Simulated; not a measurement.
YAu under compression and expansion

```cif
data_structure
_symmetry_space_group_name_H-M 'P 1'
_symmetry_Int_Tables_number 1
_cell_length_a 3.5590
_cell_length_b 3.5590
_cell_length_c 3.5590
_cell_angle_alpha 90.000
_cell_angle_beta 90.000
_cell_angle_gamma 90.000
_cell_volume 45.08
loop_
_atom_site_label
_atom_site_type_symbol
_atom_site_fract_x
_atom_site_fract_y
_atom_site_fract_z
_atom_site_occupancy
Y1 Y 0.50000 0.50000 0.50000 1
Au1 Au 0.00000 0.00000 0.00000 1
```

The runs use the primitive cell with vectors (3.559, 0.000, 0.000), (0.000, 3.559, 0.000), (0.000, 0.000, 3.559) Å, to which the k mesh refers.

The cell is COD entry 1510318, as deposited and not checked against the literature; nothing was relaxed.

No spin–orbit coupling, which matters for the heavy atoms here.

Methods: DFT, PBE, all-electron LAPW, scalar-relativistic; DFT, PBE, PAW with the program's default frozen-core files, scalar-relativistic.

For LAPW: a Γ-centred 10×10×10 k mesh, Fermi–Dirac smearing of 0.05 eV, basis error target 1 meV/atom, no spin polarisation. PAW takes a cutoff of 420 eV at this cell. The runs share mesh, smearing and spin set-up. Plane-wave (PAW) pressures include the program's estimate of the Pulay term.

The cell above is scaled evenly, with fractional coordinates and shape held.

```csv
V/V(cell),V (Å³/atom),"P, LAPW (GPa)","P, PAW (GPa)","free energy over the lowest listed, PAW (meV/atom)"
0.9405,21.199,10.98,10.99,70.3
0.9700,21.864,7.15,7.15,32.9
1.0000,22.540,3.81,3.81,9.9
1.0300,23.216,0.96,0.96,0.0
1.0600,23.892,-1.48,-1.48,1.2
```

Q: What do Birch–Murnaghan fits to the pressures give?

A: LAPW: V0 = 23.47 Å³/atom, B0 = 86 GPa, B0′ = 4.4; PAW: V0 = 23.47 Å³/atom, B0 = 86 GPa, B0′ = 4.4.

PAW's V0 lies 0.01 % from the all-electron value and its B0 0.0 %. Symmetry fixes shape and coordinates here, so this is the relaxed modulus.

Time and hardware: 10 timed runs behind this (inputs of 2 atoms) took 3.9 to 33 s of wall time each (median 15 s), on one thread (processor not recorded). Launch command: `dft run input.yaml --threads 1 --pin off --max-ram 2048MiB --backend cpu --events-out ev --progress --plain --runs-dir out`. The program was a development build.
